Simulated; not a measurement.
Crystal: TaS2.

```
CELL_PARAMETERS angstrom
1.66881 0.96349 6.32841
-1.66881 0.96349 6.32841
0.00000 -1.92698 6.32841
ATOMIC_POSITIONS crystal
Ta 0.16675 0.16675 0.16675
S 0.41845 0.41845 0.41845
S 0.58181 0.58181 0.58181
```

Measurements of this composition are mostly on another form, of space group No. 194.

- Program: an electronic-structure code
- Task: single point
- Functional: PBE
- Potentials or basis: built-in PAW
- Cutoff: 420 eV (not typed: the program's choice for these potentials)
- k mesh: 9 × 9 × 9
- Occupations: fermi-dirac, width 0.05 eV
- Spin: no spin polarisation

On this cell: pressure 1.4 GPa; largest force 0.185 eV/Å; band gap on the k mesh none (metal or under the smearing width).

The same run follows on a disturbed copy (atoms moved at random, drawn with an rms of 0.05 Å):

```
Ta S
1.0
     1.66881    0.96349    6.32841
    -1.66881    0.96349    6.32841
     0.00000   -1.92698    6.32841
Ta S
1 2
Direct
  0.16365 0.16694 0.16935
  0.43277 0.41370 0.41052
  0.57900 0.56938 0.59627
```

**Question.** What does the disturbed cell give?

**Answer.** The energy (extrapolated to zero smearing) moves by +5.8 meV/atom; pressure 2.1 GPa; largest force 0.515 eV/Å; band gap on the k mesh none (metal or under the smearing width).

Forces on the atoms (eV/Å):
```
Ta   0.425 -0.036  0.103
S   -0.276 -0.188 -0.392
S   -0.149  0.224  0.289
```

Stress tensor (GPa, compression positive):
```
1.28 0.41 0.50
0.41 1.37 1.62
0.50 1.62 3.74
```

Of two timed runs behind this (PBE single point; inputs of 3 atoms), the shorter needed 2.4 s of wall time and the longer 10 s, on 2 threads of Intel Xeon 6975P-C (Granite Rapids). Launch command: `dft run input.yaml --threads 2 --pin off --max-ram 5120MiB --backend cpu --events-out ev --progress --plain --runs-dir out`. The hosts were shared with other jobs. The program was a development build.
